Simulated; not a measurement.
Stress against strain in BAs

```yaml
crystal:
  lattice:
    - [0.00000, 2.38850, 2.38850]
    - [2.38850, 0.00000, 2.38850]
    - [2.38850, 2.38850, 0.00000]
  atoms:
    - { symbol: B, position: [0.00000, 0.00000, 0.00000] }
    - { symbol: As, position: [0.75000, 0.75000, 0.75000] }
```

Atoms are numbered in the order listed.

The cell is COD entry 9008833, as deposited and not checked against the literature; nothing was relaxed.

Computed with DFT, PBE, all-electron LAPW, scalar-relativistic.

Settings: a Γ-centred 15×15×15 k mesh, Fermi–Dirac smearing of 0.03 eV, basis error target 0.25 meV/atom, no spin polarisation.

The strain is applied along the Cartesian axes of the cell as listed (the other components stay zero). Fractional coordinates are held (clamped ions).

σ is the change of stress from the unstrained cell, whose pressure is 2.73 GPa (positive in compression); in σ tension is positive, so slopes are stress–strain coefficients at that pressure.

Only quantities that a quadratic follows smoothly over the whole series are listed; rougher ones are left out.

```tsv
εxx = εyy	σzz (GPa)	σxx (GPa)
-0.0300	-5.15	-12.12
-0.0200	-3.26	-7.73
-0.0100	-1.55	-3.70
0.0000	0.00	0.00
0.0100	1.39	3.39
0.0300	3.78	9.33
```

(1) Fit the series and read off the stiffness at zero strain.

(2) One run, at εxx = εyy = 0.0200, is withheld. Predict its row.

Results:

(1) Least-squares fits y = p0 + p1 x + p2 x² to the rows give σzz (GPa): p1 = 149, p2 = -760; σxx (GPa): p1 = 357, p2 = -1600. So 2 C12 = 149 GPa and C11 + C12 = 357 GPa.

(2) The fits give 2.67, 6.52; the run gave 2.65, 6.49.

Cost: 7 timed runs behind this (inputs of 2 atoms) took 37 to 75 s of wall time each (median 54 s), on one thread of Arm Neoverse V2 or Intel Xeon Platinum 8488C (Sapphire Rapids), where recorded. Launch command of the longest: `dft run input.yaml --threads 1 --pin off --max-ram 3072MiB --backend cpu --events-out ev --progress --plain --runs-dir out`. Some hosts were shared, and the program was a development build.
